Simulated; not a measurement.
## CsMgPO₄: which input changes reach the field gradients?

Cell: an entry of the Crystallography Open Database (COD), its atoms then relaxed with PBE in this cell.

Space group P2_1/c (No. 14); a = 5.5034, b = 8.9550, c = 10.9927 Å, β = 119.35°.

| site | Wyckoff | site symmetry | x | y | z |
| --- | --- | --- | --- | --- | --- |
| Cs | 4e | 1 | 0.5428 | 0.9969 | 0.7902 |
| Mg | 4e | 1 | 0.1604 | 0.8182 | 0.4198 |
| P | 4e | 1 | 0.8246 | 0.7036 | 0.0850 |
| O13 | 4e | 1 | 0.5287 | 0.7620 | 0.9793 |
| O17 | 4e | 1 | 0.8980 | 0.7579 | 0.2327 |
| O21 | 4e | 1 | 0.0370 | 0.7671 | 0.0436 |
| O25 | 4e | 1 | 0.8308 | 0.5317 | 0.0829 |

One atom of each set is listed.

Reference run. All values are calculated (DFT, PBE, plane waves and PAW, scalar-relativistic, 420 eV cutoff, Γ-centred 4×3×2 k-points, Fermi–Dirac smearing 0.02 eV), not measured.

It gives V_zz (10²¹ V/m²) O25 9.25 (η 0.02), Cs 2.47 (η 0.89), Mg 0.47 (η 0.30), among others. Each of these runs changes the input as listed (caps on SCF iterations aside):

A. total_charge: not typed → 1
B. total_charge: not typed → -1; scf.mixing.preconditioner: not typed → kerker

Q: How does each run end, and how far do the gradients move?

A: 

```
run  O25 V_zz (η)  Cs V_zz (η)  Mg V_zz (η)  largest change of a gradient tensor, all atoms                                                                                                               note
  A   8.25 (0.35)  2.25 (0.87)  0.48 (0.34)                                            1.91  converged; cell charge +1 on a uniform background; no gap left; odd number of electrons without spin polarisation
  B   9.20 (0.01)  2.23 (0.58)  0.46 (0.31)                                            0.61  converged; cell charge -1 on a uniform background; no gap left; odd number of electrons without spin polarisation
```

Run A moves them most, on O25 (V_zz from 9.25 to 8.25).

In run B the shift comes from total_charge: the other keys steer the path to self-consistency or leave the density as it is.

On the reference run: Without spin–orbit coupling (the program notes it for Cs) the gradients can shift by some per cent, and by up to a factor of two, as the program warns. The database positions were far from equilibrium, so the relaxed structure may not be the compound's real one.

Run times: 3 timed runs behind this (inputs of 28 atoms) took 50 s to 3.5 min of wall time each, on one thread of Intel Xeon 6975P-C (Granite Rapids). Launch command: `dft run input.yaml --threads 1 --pin off --max-ram 3072MiB --backend cpu --events-out ev --progress --plain --runs-dir out`. The hosts were shared with other jobs. The program was a development build.
